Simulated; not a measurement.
Runs of the program on CoH. Symmetry: Fm-3m, No. 225, cubic system. Conventional cell: a = 3.686 Å, b = 3.686 Å, c = 3.686 Å, α = 90.00°, β = 90.00°, γ = 90.00°. Co (site symmetry m-3m) has 6 H at 1.84 Å as nearest neighbours. H (site symmetry m-3m) has 6 Co at 1.84 Å as nearest neighbours. The cell comes from a database or a generator and needn't be the stable form of this composition.

| task | level | spin | U | cell | cutoff (eV) | smearing | broadening | hubbard projectors | double counting | gap on the mesh (eV) | pressure (GPa) | moment (μB) | relaxed volume (Å³/atom) |
| --- | --- | --- | --- | --- | --- | --- | --- | --- | --- | --- | --- | --- | --- |
| optical spectrum | r2SCAN+U | collinear, random start | Co d U = 2.5 eV | as given | 500 | gaussian 0.05 eV | 0.05 eV | ortho-atomic (the default) | fll (the default) | none | - | 1.89 | - |
| relaxation of cell and atoms | r2SCAN+U | collinear, ferromagnetic start | Co d U = 5 eV | relaxed | 500 | fermi-dirac 0.05 eV | - | ortho-atomic (the default) | fll (the default) | none | 0.0 | 1.99 | 7.68 |
| relaxation of cell and atoms | r2SCAN+U | collinear, ferromagnetic start | Co d U = 6 eV | relaxed | 500 | fermi-dirac 0.05 eV | - | ortho-atomic (the default) | fll (the default) | none | 0.0 | 2.00 | 7.79 |
| relaxation of cell and atoms | r2SCAN+U | collinear, ferromagnetic start | Co d U = 4 eV | relaxed | 500 | fermi-dirac 0.05 eV | - | ortho-atomic (the default) | fll (the default) | none | 0.0 | 1.99 | 7.56 |
| relaxation of cell and atoms | r2SCAN+U | collinear, ferromagnetic start | Co d U = 3 eV | relaxed | 500 | fermi-dirac 0.05 eV | - | ortho-atomic (the default) | fll (the default) | none | 0.0 | (a) | 7.43 |
| single point | LDA | collinear, ferromagnetic start | - | as given | 420 | gaussian 0.02 eV | - | - | - | none | (b) | 1.13 | - |
| relaxation of cell and atoms | r2SCAN+U | collinear, ferromagnetic start | Co d U = 2 eV | relaxed | 500 | fermi-dirac 0.05 eV | - | ortho-atomic (the default) | fll (the default) | none | 0.0 | 1.95 | 7.29 |
| relaxation of cell and atoms | r2SCAN | collinear, ferromagnetic start | - | relaxed | 500 | fermi-dirac 0.05 eV | - | - | - | none | 0.0 | 1.43 | 6.26 |
| relaxation of cell and atoms | r2SCAN+U | collinear, ferromagnetic start | Co d U = 1 eV | relaxed | 500 | fermi-dirac 0.05 eV | - | ortho-atomic (the default) | fll (the default) | none | 0.0 | 1.89 | 7.09 |

Alike in all rows: potentials or basis built-in PAW; k mesh 12 × 12 × 12.

Fill in the values left out.

(a) 1.97; (b) -13.4.

Caveats: the PAW data sets come from PBE, with cores solved anew for the run's functional, which leaves a small shift of forces and pressure; the magnetic or orbital state may not be the lowest (some runs); the U is typed as a test and isn't derived for this compound (some runs); the plane-wave basis is chosen anew once the cell has moved, so the energies of steps on either side of that aren't comparable (some runs); the volume moved by over 15 % (some runs).

A k mesh can miss the band edges.

A gap of «none» marks a metal or a gap under the smearing width.

Not every run made on this cell is shown here.

Cost: 9 timed runs behind this (inputs of 2 atoms) needed 3.3 s to 7.4 min of wall time each (median 54 s), on 1 to 2 threads of Arm Neoverse V1 or Intel Xeon at 2.3 GHz. Among them: LDA single point, 3.3 s on one thread; r2SCAN cell relaxation, 7.2 s on 2 threads; r2SCAN+U cell relaxation (6 runs), 44 s to 7.4 min each on 2 threads. Launch command of the longest: `dft run input.yaml --threads 2 --pin off --max-ram 5632MiB --backend cpu --events-out ev --progress --plain --runs-dir out`. Each time covers all that its run computed. The hosts were shared with other jobs. The program was a development build.
